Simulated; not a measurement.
## InP₃ — In-115 nuclear quadrupole resonance

Cell: a structure deposited in the COD, ions relaxed with PBE at fixed cell.

Space group R-3m:H (No. 166); a = 7.4490, c = 9.8850 Å, γ = 120.00°.

| site | Wyckoff | site symmetry | x | y | z |
| --- | --- | --- | --- | --- | --- |
| In | 6c | 3m | 0.0000 | 0.0000 | 0.2741 |
| P | 18h | .m | 0.1845 | 0.8155 | 0.6108 |

One atom of each set is listed; the run and its k-mesh use a cell of 8 atoms with edges of 5.42, 5.42, 5.42 Å.

All values are calculated (DFT, PBE, plane waves and PAW, scalar-relativistic, 420 eV cutoff, Γ-centred 9×9×9 k-points, Fermi–Dirac smearing 0.05 eV), not measured.

In-115: I = 9/2, Q = 772.0 mb (year-2017 value). Static lattice, zero field.

Problem. Predict the zero-field In-115 lines of each site.

Solution. For I = 9/2 and η = 0 the lines are |C_Q|/24 times 1, 2, 3 and 4; η shifts the lowest up most.

| site | atoms | V_zz (10²¹ V/m²) | C_Q (MHz) | η | line frequencies (MHz) |
| --- | --- | --- | --- | --- | --- |
| In | 2 | 5.73 | 107 | 0.00 | 4.45, 8.91, 13.4, 17.8 |

Problem. And for ¹¹³In (I = 9/2, Q = 761.0 mb) on In?

Solution. C_Q scales with Q to 105 MHz, with lines at 4.39, 8.78, 13.2, 17.6 MHz.

An axis of threefold or higher order runs through In, so V_zz lies along it and η is zero.

With no gap above 0.1 eV, as in a metal, the gradients can converge slowly in k. Without spin–orbit coupling (the program notes it for In) the gradients can shift by some per cent, and by up to a factor of two, as the program warns.

Run time: the run behind this (8 atoms in its input) needed 61 s on one thread of Intel Xeon Platinum 8488C (Sapphire Rapids), with a peak memory of 0.76 GiB. The command was `dft run input.yaml --threads 1 --pin off --max-ram 3072MiB --backend cpu --events-out ev --progress --plain --runs-dir out`. The host was shared, and the program was a development build.
